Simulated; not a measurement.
**BaCd, one cell by several methods**

```
Ba Cd
1.0
     4.25197    0.00000    0.00000
     0.00000    4.25197    0.00000
     0.00000    0.00000    4.25197
Ba Cd
1 1
Direct
  0.00000 0.00000 0.00000
  0.50000 0.50000 0.50000
```

Atom numbers follow the list: Ba1, Cd2.

Structure from Materials Project entry mp-527 (possibly hypothetical), not relaxed further.

All numbers are computed: DFT, PBEsol, PAW with the program's default frozen-core files, fully relativistic files with spin-orbit coupling; DFT, PBEsol, all-electron LAPW, Dirac equation with spin-orbit coupling.

For PAW: a Γ-centred 9×9×9 k mesh, Fermi–Dirac smearing of 0.08 eV, cutoff 420 eV, no spin polarisation; the PAW files were made with PBE, and the program remakes their frozen cores for this functional. LAPW targets a basis error of 1 meV/atom. The runs share mesh, smearing and spin set-up. Plane-wave (PAW) pressures include the program's estimate of the Pulay term.

Stress and pressure are positive in compression.

Levels count from the Fermi level.

PAW results:

```
                      quantity     PAW
                pressure (GPa)   -1.59
highest filled level at R (eV)  -1.020
  lowest empty level at R (eV)   4.583
highest filled level at Γ (eV)  -5.104
  lowest empty level at Γ (eV)   0.652
```

Question: What does LAPW (all electrons) give for the same quantities?

Answer: 
| quantity | LAPW |
| --- | --- |
| pressure (GPa) | -1.59 |
| highest filled level at R (eV) | -1.020 |
| lowest empty level at R (eV) | 4.583 |
| highest filled level at Γ (eV) | -5.104 |
| lowest empty level at Γ (eV) | 0.652 |

Cost: of two timed runs behind this (inputs of 2 atoms), the shorter needed 35 s of wall time and the longer 91 s, on one thread (processor not recorded). The program was a development build.
